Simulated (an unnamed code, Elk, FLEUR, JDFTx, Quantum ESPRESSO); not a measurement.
## NaF: energy against volume and a worked fit

Symmetry: Fm-3m, No. 225, cubic system. The conventional cell has a = 4.640 Å, b = 4.640 Å, c = 4.640 Å, α = 90.00°, β = 90.00°, γ = 90.00°. Around Na (site symmetry m-3m) lie 6 F at 2.32 Å. Around F (site symmetry m-3m) lie 6 Na at 2.32 Å.

The cell was scaled at fixed shape and fractions and run with JDFTx, PseudoDojo-SR-PBEsol-0.4.1-standard with smoothed tails, cutoff 1197 eV; PBEsol, k mesh 10 × 10 × 10 on the cell of 2 atoms, gaussian occupations of 0.05 eV, no spin polarisation, no spin-orbit coupling. Energies are those that the program minimises, any entropy of the smearing included.

```tsv
V (Å³/atom)	energy over the lowest row (meV/atom)
11.7379	5.639
11.9877	1.990
12.2374	0.179
12.4872	0.000
12.7369	1.283
12.9867	?
13.2364	7.622
```

Fit the third-order Birch-Murnaghan form, give V0, B0 and B′, and predict the energy left open.

With y = (V0/V)^(2/3), E = E0 + (9 V0 B0/16) [(y - 1)³ B′ + (y - 1)² (6 - 4y)]. Least squares through the rows shown give V0 = 12.3900 Å³/atom, E0 = -0.113 meV, B0 = 48.53 GPa (1 eV/Å³ = 160.218 GPa) and B′ = 4.63, with a largest miss of 0.002 meV. At V = 12.9867 the form with these constants gives 3.872 meV; the run gave 3.870 meV an atom. Other set-ups at this level, from all their volumes (Å³/atom, GPa): Elk, all-electron APW+lo, large basis: V0 12.405, B0 48.49; FLEUR, all-electron, FLAPW: V0 12.400, B0 48.53; the unnamed code, all-electron LAPW, scalar-relativistic: V0 12.404, B0 48.46; Quantum ESPRESSO, PseudoDojo 0.4.1 SR PBEsol standard: V0 12.393, B0 48.54.

Wall times with 2 atoms in the input, where recorded: PBEsol equation of state in the unnamed code, 38 s on one thread of Arm Neoverse V2. The hosts were shared with other jobs. The unnamed code was a development build. Quantum ESPRESSO was version 7.5.
